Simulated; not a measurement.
All cells below were computed with PBE (plane-wave PAW, no spin polarisation, atoms fixed as given).

**Question.** Which of them gave these results: no gap, pressure 10.9 GPa, largest force 1.36 eV/Å, largest positive Bader charge +1.79 e?
A.
ThSi2Pt2 (420 eV, 9×9×9 mesh on the cell that ran, as a rule the primitive one, fermi-dirac 0.1 eV)
Space group I4/mmm (No. 139). a = 4.179 Å, b = 4.179 Å, c = 9.900 Å, α = 90.00°, β = 90.00°, γ = 90.00°
| atom | site | symmetry | x | y | z |
| --- | --- | --- | --- | --- | --- |
| Pt | 4d | -4m2 | 0.5000 | 0.0000 | 0.7500 |
| Si | 4e | 4mm | 0.5000 | 0.5000 | 0.8750 |
| Th | 2a | 4/mmm | 0.0000 | 0.0000 | 0.0000 |
B.
ScAg (420 eV, 10×10×10 mesh on the cell that ran, as a rule the primitive one, fermi-dirac 0.1 eV)
```cif
data_structure
_symmetry_space_group_name_H-M 'Pm-3m'
_symmetry_Int_Tables_number 221
_cell_length_a 3.4566
_cell_length_b 3.4566
_cell_length_c 3.4566
_cell_angle_alpha 90.000
_cell_angle_beta 90.000
_cell_angle_gamma 90.000
_cell_volume 41.30
loop_
_atom_site_label
_atom_site_type_symbol
_atom_site_symmetry_multiplicity
_atom_site_Wyckoff_symbol
_atom_site_fract_x
_atom_site_fract_y
_atom_site_fract_z
_atom_site_occupancy
Sc1 Sc 1 b 0.50000 0.50000 0.50000 1
Ag1 Ag 1 a 0.00000 0.00000 0.00000 1
```
C.
NaSnN (420 eV, 9×9×3 mesh on the cell that ran, as a rule the primitive one, fermi-dirac 0.1 eV)
```cif
data_structure
_symmetry_space_group_name_H-M 'P6_3mc'
_symmetry_Int_Tables_number 186
_cell_length_a 3.3822
_cell_length_b 3.3822
_cell_length_c 11.0606
_cell_angle_alpha 90.000
_cell_angle_beta 90.000
_cell_angle_gamma 120.000
_cell_volume 109.57
loop_
_atom_site_label
_atom_site_type_symbol
_atom_site_symmetry_multiplicity
_atom_site_Wyckoff_symbol
_atom_site_fract_x
_atom_site_fract_y
_atom_site_fract_z
_atom_site_occupancy
Sn1 Sn 2 a 0.00000 0.00000 0.50004 1
Na1 Na 2 b 0.33333 0.66667 0.74660 1
N1 N 2 b 0.66667 0.33333 0.59800 1
```

**Answer.** A. The others gave NaSnN: gap 0.88 eV, -1.0 GPa; ScAg: no gap, -1.2 GPa.

Origins: NaSnN, a database entry at a rescaled volume; ScAg, a known structure type with other elements, at an estimated volume; ThSi2Pt2, a known structure type with other elements, at an estimated volume. Caveats for one or more cells: no spin-orbit coupling, which can shift this gap by tenths of an eV.

Run times: 3 timed runs behind this (inputs of 2 to 6 atoms) needed 6.9 to 60 s of wall time each, on one thread (processor not recorded). The program was a development build.
